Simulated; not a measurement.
## In2Se3: relaxation of cell and atoms with r2SCAN

The system is In2Se3.

```
In Se
1.0
     3.97541    0.00000    0.00000
     1.98610    3.44403    0.00000
     0.01644    0.02833    9.86408
In Se
2 3
Direct
  0.66685 0.66583 0.18963
  0.33315 0.33417 0.81037
  0.66656 0.66882 0.67635
  0.33344 0.33118 0.32365
  0.00000 0.00000 0.00000
```

The cell comes from a database or a generator and needn't be the stable form of this composition.

* Program: an electronic-structure code
* Task: relaxation of cell and atoms
* Functional: r2SCAN
* Potentials or basis: built-in PAW
* Cutoff: 500 eV (not typed: the program's choice for these potentials)
* k mesh: 8 × 8 × 3
* Occupations: fermi-dirac, width 0.05 eV
* Spin: no spin polarisation

```
Relaxed volume                         : 26.98 Å³/atom
Relaxed cell                           : a = 3.973 Å, b = 3.973 Å, c = 9.867 Å, α = 89.85°, β = 89.92°, γ = 60.02°
Space group after relaxing (to 0.05 Å) : P-3m1 (No. 164)
Energy gained by relaxing              : 0.0 meV/atom
Ionic steps                            : 3
Pressure after relaxing                : 0.0 GPa
Largest force after relaxing           : 0.005 eV/Å
Band gap on the k mesh                 : 0.52 eV, indirect (least direct gap 0.89 eV)
```

Forces in eV/Å, atoms in the order of the input:
```
In  -0.001 -0.001  0.001
In   0.001  0.001 -0.001
Se   0.000 -0.001  0.005
Se   0.000  0.001 -0.005
Se   0.000  0.000  0.000
```

Final structure:
```
In Se
1.0
     3.97263    0.00038   -0.00057
     1.98504    3.44171   -0.00129
     0.01502    0.02542    9.86687
In Se
2 3
Cartesian
  3.9736 2.2970 1.8675
  1.9991 1.1706 7.9975
  3.9851 2.3179 6.6717
  1.9876 1.1496 3.1933
  0.0000 0.0000 0.0000
```

Levels at points of the mesh, in eV from the valence-band top:
```csv
k point,band 34,band 35,band 36,band 37,band 38,band 39,band 40,band 41
"(0.00, 0.00, 0.00)",-0.31,-0.14,-0.14,-0.14,1.50,3.47,3.81,5.60
"(0.00, -0.50, 0.00)",-1.63,-1.26,-0.62,-0.37,0.52,3.34,4.57,5.81
"(-0.50, 0.00, 0.00)",-1.63,-1.27,-0.62,-0.37,0.52,3.34,4.58,5.81
"(-0.50, -0.50, 0.00)",-1.62,-1.27,-0.62,-0.37,0.52,3.34,4.57,5.81
```

Wall time 4 min on 2 threads of Intel(R) Xeon(R) Processor @ 2.50GHz (Skylake/Cascade Lake), with other jobs on the host, peak memory 1.1 GiB.

Caveat: odd divisions of the mesh miss points on the zone boundary, where band edges often lie, so the gap on the mesh can be too wide; the plane-wave basis is chosen anew once the cell has moved, so the energies of steps on either side of that aren't comparable; spin-orbit coupling is left out, which moves the levels of the heavy elements; the PAW data sets come from PBE, with cores solved anew for the run's functional, which leaves a small shift of forces and pressure. A k mesh can miss the band edges.
